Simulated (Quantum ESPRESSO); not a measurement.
# Ge2Mo: single point with PBEsol

The system is Ge2Mo.

```
Mo Ge
1.0
    -1.66010    1.66010    4.09319
     1.66010   -1.66010    4.09319
     1.66010    1.66010   -4.09319
Mo Ge
1 2
Direct
  0.01634 0.99462 0.00767
  0.33169 0.32600 0.98236
  0.66364 0.66549 0.00999
```

The cell comes from a database or a generator and needn't be the stable form of this composition.

The cell isn't the ideal one: atoms moved at random, drawn with an rms of 0.05 Å.

```
Program             : Quantum ESPRESSO 7.5
Task                : single point
Functional          : PBEsol
Potentials or basis : GBRV 1.5 PBEsol
Cutoff              : 612 eV
Density cutoff      : 4898 eV
k mesh              : 11 × 11 × 11
Occupations         : fermi-dirac, width 0.05 eV
Spin                : no spin polarisation
Mixing beta         : 0.5
Most SCF iterations : 120
SCF threshold       : 6e-10 Ry
```

```yaml
Pressure: -2.3 GPa
Largest_force: 0.437 eV/Å
Band_gap_on_the_k_mesh: none (metal or under the smearing width)
```

Forces in eV/Å, atoms in the order of the input:
```
Mo   0.123 -0.370 -0.198
Ge   0.214  0.319 -0.073
Ge  -0.337  0.051  0.271
```

Stress tensor (GPa, compression positive):
```
-3.00  0.01 -0.16
 0.01 -3.04  0.09
-0.16  0.09 -0.85
```

Levels at points of the mesh, in eV from the Fermi level:
```
           k point  band 17  band 18  band 19  band 20  band 21  band 22  band 23  band 24  band 25  band 26
(0.00, 0.00, 0.00)    -4.64    -2.64    -2.29    -2.28     0.39     2.80     3.53     3.62     3.67     4.77
```

It took 5.9 min on 2 MPI ranks on Arm Neoverse V2, on a shared host, peak memory 0.7 GiB a rank.
